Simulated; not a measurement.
Here is a calculation.

Contents of input.yaml:

```yaml
crystal:
  lattice:
    - [2.98806613, 0.0, 0.0]
    - [0.0, 2.98806613, 0.0]
    - [0.0, 0.0, 2.98806613]
  atoms:
    - { symbol: Ni, position: [0.0, 0.0, 0.0] }
    - { symbol: Ti, position: [0.5, 0.5, 0.5] }
hamiltonian:
  xc: pbesol
  pseudopotentials: { kind: paw }
kpoints:
  mp_grid: { grid: [9, 9, 9] }
scf:
  occupations: { method: fermi_dirac, width: 0.05 }
output:
  forces: true
  stress: true
  eigenvalues: true
```

Potentials or basis: built-in PAW.

Launch:

```console
$ dft run input.yaml --threads 2 --pin off --max-ram 5632MiB --backend cpu --events-out ev --progress --plain --runs-dir out
```

Predict the pressure.

-3.1 GPa.

Estimate the band gap on the k mesh.

none (metal or under the smearing width).

Caveat: the PAW data sets come from PBE, with cores solved anew for the run's functional, which leaves a small shift of forces and pressure. Spin polarisation is off, so any magnetic state and its effect on volume and gap are missing.

Timing: the PBEsol single point behind this (2 atoms in its input) took 0.69 s of wall time on 2 threads of Intel Xeon Platinum 8488C (Sapphire Rapids), with a peak memory of 0.36 GiB. The host was shared, and the program was a development build.
